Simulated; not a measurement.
BeCo (Pm-3m); spiral at 0 of the way from Γ to R, locally collinear functional.

```
CELL_PARAMETERS angstrom
2.60600 0.00000 0.00000
0.00000 2.60600 0.00000
0.00000 0.00000 2.60600
ATOMIC_POSITIONS crystal
Be 0.00000 0.00000 0.00000
Co 0.50000 0.50000 0.50000
```

The geometry is a structure as deposited in COD, held fixed and not relaxed.

Settings: PBE, 12×12×12 k mesh, Fermi–Dirac smearing of 0.05 eV. PAW means the program on its default frozen-core files. Site moments are integrated in spheres about the atoms. Start moments (μB): Co2 0.4.

The self-consistent cycle went as follows.

```csv
iteration,Harris–Foulkes energy less the last (meV),density residual (eV),∫|m| (μB)
1,-75.389,3.5e-01,0.3774
2,-58.968,3.3e-01,0.3515
3,-9.536,8.9e-03,0.3752
4,0.823,2.9e-03,0.3769
5,0.526,1.3e-03,0.3789
6,0.389,3.0e-04,0.3807
7,0.248,1.6e-04,0.3820
8,0.149,1.7e-05,0.3831
9,0.098,6.7e-08,0.3840
10,0.062,1.2e-07,0.3846
11,0.036,6.2e-08,0.3851
12,-0.001,2.3e-05,0.3873
13,-0.001,1.6e-05,0.3875
14,0.000,2.3e-06,0.3883
15,-0.002,1.4e-07,0.3891
16,0.000,3.4e-09,0.3892
17,-0.001,8.5e-10,0.3893
18,0.000,2.7e-10,0.3893
19,0.000,1.0e-11,0.3892
20,0.000,1.7e-11,0.3892
21,0.000,2.5e-11,0.3892
22,0.000,1.4e-10,0.3892
23,-0.001,9.7e-11,0.3892
24,0.000,4.0e-11,0.3892
25,0.000,8.4e-11,0.3892
26,0.000,1.2e-11,0.3892
27,0.000,5.9e-12,0.3892
28,0.000,5.6e-12,0.3891
29,0.000,1.2e-11,0.3891
30,0.000,7.2e-12,0.3891
31,0.000,6.9e-12,0.3891
32,-0.002,3.5e-09,0.3896
33,0.000,1.1e-11,0.3891
```

Site moments (μB): Be1 -0.02, Co2 0.35. Cell moment 0.33 μB in the turning frame.

The runs typed with the search for lower states off end where their start leads. A run ended with its magnetisation residual over the threshold. The magnetic state is the one that this cell and start allow. It needn't be the compound's measured order, which may need a larger cell or be absent.

The run behind this (2 atoms in its input) took 27 s on 2 threads of Intel Xeon Platinum 8259CL (Skylake/Cascade Lake), with a peak memory of 0.43 GiB. The command was `dft run input.yaml --threads 2 --pin off --max-ram 5120MiB --backend cpu --events-out ev --progress --plain --runs-dir out`. The host was shared with other jobs. The program was a development build.
